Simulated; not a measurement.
The system is CuPd.

```xyz
2
Lattice="1.5173 -2.1970 0.0000 1.5173 2.1970 0.0000 0.0000 0.0000 4.1880" Properties=species:S:1:pos:R:3 pbc="T T T"
Pd    1.5173    0.0000    2.0940
Cu    0.0000    0.0000    0.0000
```

The cell comes from a database or a generator and needn't be the stable form of this composition.

Base run:

| Property | Result |
| --- | --- |
| Program | unnamed code |
| Functional | r2SCAN |
| Potentials or basis | all-electron LAPW, scalar-relativistic |
| Cutoff | 297 eV |
| Density cutoff | 1186 eV |
| Basis error allowed | 0.001 eV/atom |
| k mesh | 11 × 11 × 7 |
| Occupations | fermi-dirac, width 0.05 eV |
| Spin | no spin polarisation |

Its results: pressure -5.4 GPa.

Q: After a change of settings the same cell gave: pressure -13.8 GPa. Which change was it?
A. functional from r2SCAN to PBEsol; k mesh from 11 × 11 × 7 to 8 × 8 × 5
B. functional from r2SCAN to PBEsol; potentials or basis from all-electron LAPW, scalar-relativistic to all-electron LAPW, inner shells corrected to Dirac's equation
C. functional from r2SCAN to PBEsol; potentials or basis from all-electron LAPW, scalar-relativistic to all-electron LAPW, non-relativistic
D. functional from r2SCAN to LDA

A: D.

Not every run made on this cell is shown here.

Wall times with 2 atoms in the input: LDA band structure, 34 s; r2SCAN band structure, 39 s; PBEsol band structure (5 runs), 34 s to 2.4 min each. They ran on one thread of Intel Xeon Platinum 8488C (Sapphire Rapids) or Intel Xeon at 2.5 GHz (Skylake/Cascade Lake). Each time covers all that its run computed. The hosts were shared with other jobs. The program was a development build.
